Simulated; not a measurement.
## Relaxing CaZnC2O6

The calculation used an electronic-structure code, DFT PBE, scalar-relativistic, plane waves, PAW.

The start is a database structure of CaZnC2O6, space group R-3 (No. 148).

The final relaxation ran on this input, with the default PAW datasets:

```yaml
crystal:
  lattice:
    - [2.4330149641, 1.4047018445, 5.4440392633]
    - [-2.4330149641, 1.4047018445, 5.4440392633]
    - [0.0, -2.809403689, 5.4440392633]
  atoms:
    - { symbol: Ca, position: [0.0, 0.0, 0.0] }
    - { symbol: Zn, position: [0.5, 0.5, 0.5] }
    - { symbol: C, position: [0.242541, 0.242541, 0.242541] }
    - { symbol: C, position: [0.757459, 0.757459, 0.757459] }
    - { symbol: O, position: [0.494747, 0.96409, 0.273567] }
    - { symbol: O, position: [0.96409, 0.273567, 0.494747] }
    - { symbol: O, position: [0.273567, 0.494747, 0.96409] }
    - { symbol: O, position: [0.505253, 0.03591, 0.726433] }
    - { symbol: O, position: [0.03591, 0.726433, 0.505253] }
    - { symbol: O, position: [0.726433, 0.505253, 0.03591] }
basis:
  ecutwfc: 420
kpoints:
  mp_grid: { grid: [6, 6, 6] }
hamiltonian:
  xc: pbe
scf:
  occupations: { method: gaussian, width: 0.02 }
output:
  forces: true
  stress: true
  eigenvalues: true
relax:
  adjacent_minimum: "off"
  f_tol: 0.01
  max_steps: 80
  cell: { stress_tol: 0.05 }
```

Launched as:

```bash
dft run input.yaml --threads 1 --pin off --max-ram 2560MiB --backend cpu --events-out ev --progress --plain --runs-dir out
```

It took 120 s on 1 thread of Arm Neoverse V1 (shared host), peak memory 0.5 GiB.

End of the output:

```
SCF converged after 6 iterations
Free energy (F): -9045.974368 eV
Harris-Foulkes:  -9045.974368 eV  (|F-HF|=3.64e-11)
Internal energy: -9045.974368 eV  (E = F + TS)
E sigma→0 (E₀):  -9045.974368 eV
Fermi energy:    7.157610 eV
--- Per-component energies (eV) ---
  E_band       = -268.557860
  E_kinetic    = 1643.253637
  E_local      = -5103.745215  (includes V_loc(G=0)·N_el)
  E_nonlocal   = 1029.059340
  E_hartree    = 1884.772878
  E_xc         = -808.694739
  E_vxc        = -901.175428  (∫ρ·V_xc dr)
  E_paw        = -3843.486672  (= ΣΔE_a)
  E_vpaw       = -705.510598  (= ΣTr[D̂ρ^β])
  E_aug_tail   = 0.014496  (compensation charges beyond the density's cutoff)
  E_ewald      = -3847.148093
  E_smearing   =  0.000000  (= −TS)
  E_closure    =  0.000000  (closes the sum)
  Σ components = -9045.974368   (vs F -9045.974368, Δ=0.00e0)
--- Forces (eV/Å), atoms counted from 1 ---
  atom   1  Ca     0.00000000     0.00000000     0.00000000
  atom   2  Zn     0.00000000     0.00000000     0.00000000
  atom   3  C      0.00000000     0.00000000    -0.00062841
  atom   4  C      0.00000000     0.00000000     0.00062841
  atom   5  O      0.00110331    -0.00022225    -0.00005050
  atom   6  O     -0.00074413    -0.00084437    -0.00005050
  atom   7  O     -0.00035918     0.00106662    -0.00005050
  atom   8  O     -0.00110331     0.00022225     0.00005050
  atom   9  O      0.00074413     0.00084437     0.00005050
  atom  10  O      0.00035918    -0.00106662     0.00005050
  max |Σ_I F_I| component: 2.39e-18 eV/Å
--- Stress (GPa, compression-positive) ---
       -0.012291      -0.000004       0.000000
        0.000004      -0.012291       0.000000
        0.000000       0.000000       0.001936
  P = ⅓ Tr σ = -0.0075 GPa (-0.075 kbar)
--- Relaxed structure (6 steps of the walk, 6 accepted, 2 SCFs on fresh bases) ---
  F+E_penalty+E_count = -9045.97436795 eV   max|allowed force component| = 1.103e-3 eV/Å   (the final SCF, on the basis selected at the relaxed cell)
  cell:  # Å, volume = 111.3699 Å³
    - [2.432715, 1.404529, 5.432440]
    - [-2.432715, 1.404529, 5.432440]
    - [0.000000, -2.809057, 5.432440]
  atoms:
    - { symbol: Ca, position: [0.000000, 0.000000, 0.000000] }
    - { symbol: Zn, position: [0.5, 0.5, 0.5] }
    - { symbol: C, position: [0.242562, 0.242562, 0.242562] }
    - { symbol: C, position: [0.757438, 0.757438, 0.757438] }
    - { symbol: O, position: [0.496747, 0.966129, 0.269110] }
    - { symbol: O, position: [0.966129, 0.269110, 0.496747] }
    - { symbol: O, position: [0.269110, 0.496747, 0.966129] }
    - { symbol: O, position: [0.503253, 0.033871, 0.730890] }
    - { symbol: O, position: [0.033871, 0.730890, 0.503253] }
    - { symbol: O, position: [0.730890, 0.503253, 0.033871] }
```

Absolute energies hang on the potentials; compare differences alone.

The result has space group R-3 (No. 148). Around Ca lie 6 O at 2.39 Å; around Zn lie 6 O at 2.14 Å; around C lie 3 O at 1.30 Å; O is coordinated by 1 C at 1.30 Å.

Against the elements it lies at -1.838 eV/atom. The zero of energy is the elements' standard structures at the same level (O₂ as a molecule); no fitted shifts are applied.

Symmetry constrained the relaxation, so the result can be a saddle point.